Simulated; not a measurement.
## NaFeO2: the effect of Hubbard term

NaFeO2:

```
CELL_PARAMETERS angstrom
1.50900 0.87122 5.33705
-1.50900 0.87122 5.33705
0.00000 -1.74245 5.33705
ATOMIC_POSITIONS crystal
Fe 0.50000 0.50000 0.50000
Na 0.00000 0.00000 0.00000
O 0.23486 0.23486 0.23486
O 0.76514 0.76514 0.76514
```

The cell is a database's computed one.

Alike in all runs:

* Program: an electronic-structure code
* Task: density of states
* Functional: PBE
* Potentials or basis: built-in PAW
* Cutoff: 420 eV (not typed: the program's choice for these potentials)
* k mesh: 7 × 7 × 7
* Occupations: fermi-dirac, width 0.05 eV
* Spin: collinear spin, ferromagnetic start
* Starting moments: [3.0, 0.0, 0.0, 0.0] μB
* Hubbard projectors: ortho-atomic (the default)
* Double counting: fll (the default)

| Hubbard term | gap on the mesh (eV) | pressure (GPa) |
| --- | --- | --- |
| none | ? | ? |
| Fe d U = 2 eV | 0.66 | 6.5 |
| Fe d U = 3 eV | 1.04 | 6.8 |
| Fe d U = 4 eV | 1.41 | 7.1 |

What does the run with Hubbard term none give?

gap on the mesh none; pressure 5.0 GPa.

Worked out: A straight line through the other rows of the pressure, of slope 0.3 GPa per eV, extrapolates to 5.9 GPa, against the run's 5.0.

Caveats: a cell with one magnetic atom can't hold antiferromagnetic order, which such compounds often take; the density of states is complete only up to the lowest level of the last band computed; the magnetic or orbital state may not be the lowest (some runs); odd divisions of the mesh miss points on the zone boundary, where band edges often lie, so the gap on the mesh can be too wide (some runs); semilocal functionals often make such compounds metallic where correlation or magnetic order opens a gap, which also shifts bond lengths (some runs).

A k mesh can miss the band edges.

A gap of «none» marks a metal or a gap under the smearing width.

Run times: 4 timed runs behind this (inputs of 4 atoms) needed 3 to 4.4 s of wall time each, on 2 threads of AMD EPYC 9R45 (Zen 5). Launch command: `dft run input.yaml --threads 2 --pin off --max-ram 5632MiB --backend cpu --events-out ev --progress --plain --runs-dir out`. The hosts were shared, and the program was a development build.
